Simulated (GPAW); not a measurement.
# LiAu (Pm-3m) in GPAW: convergence with smearing width (eV)

Aim: find how far smearing width (eV) must go before the results for LiAu settle, at RPBE. This setting moves, with any that are tied to it; all else stays.

Everything below comes from runs of GPAW 26.7.0. Logs are shortened: lines on timing, memory, paths and dates and some standing lists are left out, and cuts for length are marked. The log counts tension as positive stress, the text compression.

### 1 The structure

Symmetry: Pm-3m, No. 221, cubic system. Conventional cell: a = 3.084 Å, b = 3.084 Å, c = 3.084 Å, α = 90.00°, β = 90.00°, γ = 90.00°. Au (site symmetry m-3m) has 8 Li at 2.67 Å as nearest neighbours. Around Li (site symmetry m-3m) lie 8 Au at 2.67 Å.

The cell comes from a database or a generator and needn't be the stable form of this composition.

### 2 With smearing width (eV) 0.5

run.py

```python
from ase.dft.bandgap import bandgap
from ase.io import read, write
from ase.units import GPa
from gpaw import GPAW, PW

atoms = read('POSCAR')

calc = GPAW(mode=PW(800),
            xc='RPBE',
            kpts={'size': (9, 9, 9), 'gamma': True},
            occupations={'name': 'marzari-vanderbilt', 'width': 0.5},
            nbands=15,
            convergence={'density': 1e-05, 'energy': 1e-05},
            maxiter=100,
            txt='gpaw.txt')
atoms.calc = calc
energy = atoms.get_potential_energy()
forces = atoms.get_forces()
stress = atoms.get_stress()
calc.write('gs.gpw')
write('result.traj', atoms)
print(f'Energy: {energy:.6f} eV')
print('Forces (eV/A):')
print(forces.round(4))
print('Stress (GPa):', (stress / GPa).round(3))
print('Fermi level:', round(calc.get_fermi_level(), 4), 'eV')
print(f'Gap: {bandgap(calc)[0]:.4f} eV, direct: {bandgap(calc, direct=True)[0]:.4f} eV')
```

POSCAR

```
LiAu
1.0
    3.0839482400      0.0000000000      0.0000000000
    0.0000000000      3.0839482400      0.0000000000
    0.0000000000      0.0000000000      3.0839482400
Au Li
1 1
Direct
    0.5000000000      0.5000000000      0.5000000000
    0.0000000000      0.0000000000      0.0000000000
```

Potentials or basis: the program's PAW data sets (release 1.2.1) made for this functional, pw.

Command:

```sh
> OMP_NUM_THREADS=1 python run.py
```

It took 16 s on 1 thread of Arm Neoverse V1, shared host; peak memory 0.15 GiB.

Results:

```
Free energy            : -5.4306 eV
Pressure               : 6.3 GPa
Band gap on the k mesh : none (metal or under the smearing width)
```

### 3 With smearing width (eV) 0.3

Edit run.py of step 2 so:

```diff
@@ -10,3 +10,3 @@
             kpts={'size': (9, 9, 9), 'gamma': True},
-            occupations={'name': 'marzari-vanderbilt', 'width': 0.5},
+            occupations={'name': 'marzari-vanderbilt', 'width': 0.3},
             nbands=15,
```

POSCAR is that of step 2.

Potentials or basis: the program's PAW data sets (release 1.2.1) made for this functional, pw.

Command:

```sh
> OMP_NUM_THREADS=1 python run.py
```

Run time: 16 s. Hardware: 1 thread of Arm Neoverse V1, shared host; peak memory 0.15 GiB.

What came out:

```yaml
Free_energy: -5.4249 eV
Pressure: 6.4 GPa
Band_gap_on_the_k_mesh: none (metal or under the smearing width)
```

### 4 With smearing width (eV) 0.2

Edit run.py of step 3 so:

```diff
@@ -10,3 +10,3 @@
             kpts={'size': (9, 9, 9), 'gamma': True},
-            occupations={'name': 'marzari-vanderbilt', 'width': 0.3},
+            occupations={'name': 'marzari-vanderbilt', 'width': 0.2},
             nbands=15,
```

POSCAR is that of step 3.

Command:

```sh
> OMP_NUM_THREADS=1 python run.py
```

Run time: 16 s. Hardware: 1 thread of Arm Neoverse V1, shared host; peak memory 0.15 GiB.

Results (log left out):

```
Free energy            : -5.4241 eV
Pressure               : 6.4 GPa
Band gap on the k mesh : none (metal or under the smearing width)
```

### 5 With smearing width (eV) 0.15

Edit run.py of step 4 so:

```diff
@@ -10,3 +10,3 @@
             kpts={'size': (9, 9, 9), 'gamma': True},
-            occupations={'name': 'marzari-vanderbilt', 'width': 0.2},
+            occupations={'name': 'marzari-vanderbilt', 'width': 0.15},
             nbands=15,
```

POSCAR is that of step 4.

Command:

```sh
> OMP_NUM_THREADS=1 python run.py
```

Run time: 15 s. Hardware: 1 thread of Arm Neoverse V1, shared host; peak memory 0.15 GiB.

The run converged. Its results:

```
Free energy            : -5.4243 eV
Pressure               : 6.4 GPa
Band gap on the k mesh : none (metal or under the smearing width)
```

### 6 With smearing width (eV) 0.1

Edit run.py of step 5 so:

```diff
@@ -10,3 +10,3 @@
             kpts={'size': (9, 9, 9), 'gamma': True},
-            occupations={'name': 'marzari-vanderbilt', 'width': 0.15},
+            occupations={'name': 'marzari-vanderbilt', 'width': 0.1},
             nbands=15,
```

POSCAR is that of step 5.

Potentials or basis: the program's PAW data sets (release 1.2.1) made for this functional, pw.

Command:

```sh
> OMP_NUM_THREADS=1 python run.py
```

Run time: 16 s. Hardware: 1 thread of Arm Neoverse V1, shared host; peak memory 0.15 GiB.

It converged, with:

* Free energy: -5.4248 eV
* Pressure: 6.4 GPa
* Band gap on the k mesh: none (metal or under the smearing width)

### 7 With smearing width (eV) 0.05

Edit run.py of step 6 so:

```diff
@@ -10,3 +10,3 @@
             kpts={'size': (9, 9, 9), 'gamma': True},
-            occupations={'name': 'marzari-vanderbilt', 'width': 0.1},
+            occupations={'name': 'marzari-vanderbilt', 'width': 0.05},
             nbands=15,
```

POSCAR is that of step 6.

Command:

```sh
> OMP_NUM_THREADS=1 python run.py
```

Run time: 16 s. Hardware: 1 thread of Arm Neoverse V1, shared host; peak memory 0.15 GiB.

It converged, with:

| Item | Value |
| --- | --- |
| Free energy | -5.4252 eV |
| Pressure | 6.4 GPa |
| Band gap on the k mesh | none (metal or under the smearing width) |

### 8 With smearing width (eV) 0.025

Edit run.py of step 7 so:

```diff
@@ -10,3 +10,3 @@
             kpts={'size': (9, 9, 9), 'gamma': True},
-            occupations={'name': 'marzari-vanderbilt', 'width': 0.05},
+            occupations={'name': 'marzari-vanderbilt', 'width': 0.025},
             nbands=15,
```

POSCAR is that of step 7.

Command:

```sh
> OMP_NUM_THREADS=1 python run.py
```

It took 16 s on 1 thread of Arm Neoverse V1, shared host; peak memory 0.15 GiB.

Results (log left out):

```
Free energy            : -5.4250 eV
Pressure               : 6.4 GPa
Band gap on the k mesh : none (metal or under the smearing width)
```

### 9 With smearing width (eV) 0.01

Edit run.py of step 8 so:

```diff
@@ -10,3 +10,3 @@
             kpts={'size': (9, 9, 9), 'gamma': True},
-            occupations={'name': 'marzari-vanderbilt', 'width': 0.025},
+            occupations={'name': 'marzari-vanderbilt', 'width': 0.01},
             nbands=15,
```

POSCAR is that of step 8.

Potentials or basis: the program's PAW data sets (release 1.2.1) made for this functional, pw.

Command:

```sh
> OMP_NUM_THREADS=1 python run.py
```

gpaw.txt:

```text
__  _  _
 | _ |_)|_||  |
 |__||  | ||/\| - 26.7.0

Input parameters:
  mode=PW(ecut=800.0),
  convergence={'density': 1e-05, 'energy': 1e-05},
  kpts=MonkhorstPack(size=(9, 9, 9), gamma=True),
  maxiter=100,
  nbands=15,
  occupations=Occupations(name='marzari-vanderbilt', width=0.01),
  xc=XC(name='RPBE')

Diagonalizing LCAO Hamiltonian
Converting LCAO to pw mode
   .-------.
  /|       |
 * |       |
 | |  Au   |
 | .-------.
 |/       /
 Li------*

Atoms  # Å, Bohr magnetons
|   | symbol |        x |        y |        z |    initial magnetic moments |
|---|--------|----------|----------|----------|-----------------------------|
| 0 |     Au | 1.541974 | 1.541974 | 1.541974 | ( 0.0000,  0.0000,  0.0000) |
| 1 |     Li | 0.000000 | 0.000000 | 0.000000 | ( 0.0000,  0.0000,  0.0000) |

Unit cell  # Å
| periodic |        x |        y |        z |  lengths |    angles |
|----------|----------|----------|----------|----------|-----------|
|      yes | 3.083948 | 0.000000 | 0.000000 | 3.083948 | 90.000000 |
|      yes | 0.000000 | 3.083948 | 0.000000 | 3.083948 | 90.000000 |
|      yes | 0.000000 | 0.000000 | 3.083948 | 3.083948 | 90.000000 |

Number of symmetries: 48
Symmetry operations  # r_c * U_cc + t_c -> r_c
|    | kind |            matrix            |
|----|------|------------------------------|
|  0 |  E   |  1, 0, 0,  0, 1, 0,  0, 0, 1 |
|  1 |  σ   |  1, 0, 0,  0, 1, 0,  0, 0,-1 |
|  2 |  σ   |  1, 0, 0,  0, 0, 1,  0, 1, 0 |
|  3 |  C4  |  1, 0, 0,  0, 0, 1,  0,-1, 0 |
|  4 |  C4  |  1, 0, 0,  0, 0,-1,  0, 1, 0 |
|  5 |  σ   |  1, 0, 0,  0, 0,-1,  0,-1, 0 |
|  6 |  σ   |  1, 0, 0,  0,-1, 0,  0, 0, 1 |
|  7 |  C2  |  1, 0, 0,  0,-1, 0,  0, 0,-1 |
|  8 |  σ   |  0, 1, 0,  1, 0, 0,  0, 0, 1 |
|  9 |  C2  |  0, 1, 0,  1, 0, 0,  0, 0,-1 |
| 10 |  C3  |  0, 1, 0,  0, 0, 1,  1, 0, 0 |
| 11 |  S6  |  0, 1, 0,  0, 0, 1, -1, 0, 0 |
| 12 |  S6  |  0, 1, 0,  0, 0,-1,  1, 0, 0 |
| 13 |  C3  |  0, 1, 0,  0, 0,-1, -1, 0, 0 |
| 14 |  C4  |  0, 1, 0, -1, 0, 0,  0, 0, 1 |
| 15 |  S4  |  0, 1, 0, -1, 0, 0,  0, 0,-1 |
| 16 |  C3  |  0, 0, 1,  1, 0, 0,  0, 1, 0 |
| 17 |  S6  |  0, 0, 1,  1, 0, 0,  0,-1, 0 |
| 18 |  σ   |  0, 0, 1,  0, 1, 0,  1, 0, 0 |
| 19 |  C4  |  0, 0, 1,  0, 1, 0, -1, 0, 0 |
| 20 |  C2  |  0, 0, 1,  0,-1, 0,  1, 0, 0 |
| 21 |  S4  |  0, 0, 1,  0,-1, 0, -1, 0, 0 |
| 22 |  S6  |  0, 0, 1, -1, 0, 0,  0, 1, 0 |
| 23 |  C3  |  0, 0, 1, -1, 0, 0,  0,-1, 0 |
| 24 |  S6  |  0, 0,-1,  1, 0, 0,  0, 1, 0 |
| 25 |  C3  |  0, 0,-1,  1, 0, 0,  0,-1, 0 |
| 26 |  C4  |  0, 0,-1,  0, 1, 0,  1, 0, 0 |
| 27 |  σ   |  0, 0,-1,  0, 1, 0, -1, 0, 0 |
| 28 |  S4  |  0, 0,-1,  0,-1, 0,  1, 0, 0 |
| 29 |  C2  |  0, 0,-1,  0,-1, 0, -1, 0, 0 |
| 30 |  C3  |  0, 0,-1, -1, 0, 0,  0, 1, 0 |
| 31 |  S6  |  0, 0,-1, -1, 0, 0,  0,-1, 0 |
| 32 |  C4  |  0,-1, 0,  1, 0, 0,  0, 0, 1 |
| 33 |  S4  |  0,-1, 0,  1, 0, 0,  0, 0,-1 |
| 34 |  S6  |  0,-1, 0,  0, 0, 1,  1, 0, 0 |
| 35 |  C3  |  0,-1, 0,  0, 0, 1, -1, 0, 0 |
| 36 |  C3  |  0,-1, 0,  0, 0,-1,  1, 0, 0 |
| 37 |  S6  |  0,-1, 0,  0, 0,-1, -1, 0, 0 |
| 38 |  σ   |  0,-1, 0, -1, 0, 0,  0, 0, 1 |
| 39 |  C2  |  0,-1, 0, -1, 0, 0,  0, 0,-1 |
| 40 |  σ   | -1, 0, 0,  0, 1, 0,  0, 0, 1 |
| 41 |  C2  | -1, 0, 0,  0, 1, 0,  0, 0,-1 |
| 42 |  C2  | -1, 0, 0,  0, 0, 1,  0, 1, 0 |
| 43 |  S4  | -1, 0, 0,  0, 0, 1,  0,-1, 0 |
| 44 |  S4  | -1, 0, 0,  0, 0,-1,  0, 1, 0 |
| 45 |  C2  | -1, 0, 0,  0, 0,-1,  0,-1, 0 |
| 46 |  C2  | -1, 0, 0,  0,-1, 0,  0, 0, 1 |
| 47 |  i   | -1, 0, 0,  0,-1, 0,  0, 0,-1 |

BZ-sampling:
  Number of BZ points: 729
  Number of IBZ points: 35

  Monkhorst-Pack size: [9, 9, 9]
  Monkhorst-Pack shift: [0, 0, 0]

K-points  # in reciprocal-cell coordinates
|     |                                coordinates |     weight |
|-----|--------------------------------------------|------------|
|   0 | (  0.00000000,   0.00000000,   0.00000000) | 0.00137174 |
|   1 | (  0.11111111,   0.00000000,   0.00000000) | 0.00823045 |
|   2 | (  0.11111111,   0.11111111,   0.00000000) | 0.01646091 |
|   3 | (  0.11111111,   0.11111111,   0.11111111) | 0.01097394 |
|   4 | (  0.22222222,   0.00000000,   0.00000000) | 0.00823045 |
|   5 | (  0.22222222,   0.11111111,   0.00000000) | 0.03292181 |
|   6 | (  0.22222222,   0.11111111,   0.11111111) | 0.03292181 |
|   7 | (  0.22222222,   0.22222222,   0.00000000) | 0.01646091 |
|   8 | (  0.22222222,   0.22222222,   0.11111111) | 0.03292181 |
|   9 | (  0.22222222,   0.22222222,   0.22222222) | 0.01097394 |
| ... |                                            |            |
|  34 | (  0.44444444,   0.44444444,   0.44444444) | 0.01097394 |

Plane wave coefficients: 1519
Cutoff: 800.0 eV

Spin-components: 1 (collinear spins)
Bands:           15
Projectors:      9
Spin-degeneracy: 2
Datatype:        complex128

Parallelization:
  kpt:    1
  domain: 1
  band:   1

Density:
  Valence electrons: 12.0
  Components: 1
  Grid points: [21 21 21]
  Charge: 0.0  # |e|

Potential:
  Grid points: [21 21 21]

species:
  Au:
    name:    Gold
    Z:       79.0
    valence: 11
    core:    68
    charge:  0.0  # [|e|]
    compensation charges:
      type: gauss
      rc: 0.42  # [Å]
      lmax: 2
    cutoffs:
      filter: 2.33  # [Å]
      core: 2.81  # [Å]
    projectors
    | kind |    occ | energy [eV] | rcut [Å] |
    |------|--------|-------------|----------|
    |   6s |  1.000 |      -5.611 |    1.323 |
    |   6p |  0.000 |      -0.793 |    1.323 |
    |   5d | 10.000 |      -6.824 |    1.323 |
    |    s |        |      21.600 |    1.323 |
    |    p |        |      26.419 |    1.323 |
    |    d |        |      20.388 |    1.323 |

    Using partial waves for Au as LCAO basis

  Li:
    name:    Lithium
    Z:       3.0
    valence: 1
    core:    2
    charge:  0.0  # [|e|]
    compensation charges:
      type: gauss
      rc: 0.33  # [Å]
      lmax: 2
    cutoffs:
      filter: 1.91  # [Å]
      core: 2.55  # [Å]
    projectors
    | kind |    occ | energy [eV] | rcut [Å] |
    |------|--------|-------------|----------|
    |   2s |  1.000 |      -2.901 |    1.058 |
    |   2p |  0.000 |      -1.114 |    1.058 |
    |    s |        |      24.311 |    1.058 |

    Using partial waves for Li as LCAO basis

Reference energy: -516816.607543  # eV

eigensolver:
  PPCG
  Converge bands: occupied
  niter=2

density mixing:
  MSR1-Mixer
  Pratt-step length: 0.05
  Maximum mixing coefficient: 0.75
  Old densities: 10
  SVD Regularization: 0.005
  Good broyden scale: 1.0
  Trust region scale: 1.0
  Backstep threshold: 4.0
  History deletion threshold: 6.0
  Fourier metric: weight=20.0, sigma=0.015

occupation numbers:
  Marzari-Vanderbilt:
    width: 0.0100  # eV

poisson solver:
  ecut: 6400.0  # eV

xc functional:
  name: RPBE with 2 nearest neighbor stencil

convergence criteria:
- Maximum integral of absolute [dens]ity change: 1e-05 electrons / valence electron
- Maximum [total energy] change in last 3 cyles: 1e-05 eV / valence electron
- Maximum integral of absolute [eigenst]ate change: 4e-08 eV^2 / valence electron
maximum number of iterations: 100

SCF iterations
|iter     | |      energy | eigst |  dens |
|---------|-|-------------|-------|-------|
|iter:   1| |   -6.617955 | -0.04 |       |
|iter:   2| |   -6.250376 | -2.44 | -0.82 |
|iter:   3| |   -5.445525 | -1.46 | -0.90 |
|iter:   4| |   -5.428465 | -3.12 | -1.77 |
|iter:   5| |   -5.425006 | -3.22 | -2.19 |
|iter:   6| |   -5.425001 | -5.12 | -2.96 |
|iter:   7| |   -5.424965c| -5.65 | -3.24 |
|iter:   8| |   -5.424964c| -7.44c| -4.18 |
|iter:   9| |   -5.424964c| -8.42c| -4.93 |
|iter:  10| |   -5.424964c| -8.83c| -5.63c|

Converged in 10 steps
Energy contributions relative to reference atoms: (reference = -516816.607543)

Energy contributions:
  Kinetic:          -8.241786
  Coulomb:           6.619202
  Zero:              0.187562
  External:          0.000000
  Xc:               -3.989889
  Entropy:          -0.000053
  Spinorbit:         0.000000
  ----------------------------
  Free energy:      -5.424964
  Extrapolated:     -5.424964

dipole moment: (-1.763122, -1.763122, -1.763122)  # |e|*Ang

Fermi level: 6.644
Eigenvalues  # (at kpt = [0.000, 0.000, 0.000])
| band index |      eig [eV] | occ [0-2] |
|------------|---------------|-----------|
|          0 |        -1.074 |     2.000 |
|          1 |         1.050 |     2.000 |
|          2 |         1.050 |     2.000 |
|          3 |         3.372 |     2.000 |
|          4 |         3.372 |     2.000 |
|          5 |         3.372 |     2.000 |
|          6 |        13.726 |     0.000 |
|          7 |        13.726 |     0.000 |
|          8 |        13.726 |     0.000 |
|          9 |        20.092 |     0.000 |
|         10 |        20.092 |     0.000 |
|         11 |        22.690 |     0.000 |
|         12 |        28.444 |     0.000 |
|         13 |        28.513 |     0.000 |
|         14 |        30.011 |     0.000 |

No gap
No difference between direct/indirect transitions

Forces  # eV/Ang
|       x |        y |       z |
|---------|----------|---------|
| 0.00000 |  0.00000 | 0.00000 |  # Au   0
| 0.00000 | -0.00000 | 0.00000 |  # Li   1

Stress tensor  # eV/Ang^3
|         x |         y |         z |
|-----------|-----------|-----------|
| -0.040142 |  0.000000 |  0.000000 |
|  0.000000 | -0.040142 |  0.000000 |
|  0.000000 |  0.000000 | -0.040142 |

# Writing to gs.gpw (mode='')
```

Wall time 16 s (1 thread of Arm Neoverse V1, shared host); peak memory 0.15 GiB.

What came out:

```yaml
Free_energy: -5.4250 eV
Pressure: 6.4 GPa
Band_gap_on_the_k_mesh: none (metal or under the smearing width)
```

### 10 Result

```csv
smearing width (eV),"energy less the tightest run, at zero smearing (meV/atom)",pressure (GPa),SCF cycles,CPU time (s),peak memory (GiB)
0.5,-2.80,6.25,10,16,0.15
0.3,0.02,6.36,10,16,0.15
0.2,0.43,6.42,10,16,0.15
0.15,0.32,6.43,10,15,0.15
0.1,0.10,6.44,10,16,0.15
0.05,-0.10,6.43,10,16,0.15
0.025,-0.04,6.43,10,16,0.15
0.01,0.00,6.43,10,16,0.15
```

Against the tightest run, the energy stays within 1 meV/atom from 0.3 on; the pressure stays within 0.1 GPa from 0.3 on. Narrower smearing needs a denser k mesh, so at a fixed mesh the narrowest width isn't the most accurate. The tightest run that finished is the yardstick and may itself not be fully converged.

Caveats: with these Cu and Au data sets, volumes or pressures lay over 1.5 % or 2 GPa off other programs in two to four cells of ten; this smearing can pin the Fermi level at a band edge.
